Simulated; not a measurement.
# CaHI: the effect of functional

Crystal: CaHI.

```
I Ca H
1.0
     4.07100    0.00000    0.00000
     0.00000    4.07100    0.00000
     0.00000    0.00000    8.94100
I Ca H
2 2 2
Direct
  0.50000 0.00000 0.32500
  0.00000 0.50000 0.67500
  0.50000 0.00000 0.84000
  0.00000 0.50000 0.16000
  0.50000 0.50000 0.00000
  0.00000 0.00000 0.00000
```

Alike in all runs:

```yaml
Program: an electronic-structure code
Task: band structure
Potentials_or_basis: all-electron LAPW, scalar-relativistic
Basis_error_allowed: 0.002 eV/atom
k_mesh: 7 × 7 × 3
Occupations: fermi-dirac, width 0.05 eV
Spin: no spin polarisation
```

| functional | cutoff | gap on the mesh (eV) | pressure (GPa) | largest force (eV/Å) |
| --- | --- | --- | --- | --- |
| PBEsol | 139 eV (chosen from the basis error) | ? | ? | ? |
| LDA | 139 eV (chosen from the basis error) | 3.18 | -4.2 | 0.83 |
| r2SCAN | 140 eV (chosen from the basis error) | 3.85 | -1.4 | 0.92 |

Question: What does the run with functional PBEsol give?

Answer: gap on the mesh 3.25 eV; pressure -2.8 GPa; largest force 0.86 eV/Å.

Caveats: spin-orbit coupling is left out, which moves the levels of the heavy elements.

A k mesh can miss the band edges.

Wall time of the runs with 6 atoms in the input: LDA band structure, 16 s; PBEsol band structure, 19 s; r2SCAN band structure, 21 s. They ran on 4 threads of Intel Xeon at 2.5 GHz (Skylake/Cascade Lake). This isn't a like-for-like benchmark. The hosts were shared, so the times are rough. The program was a development build.
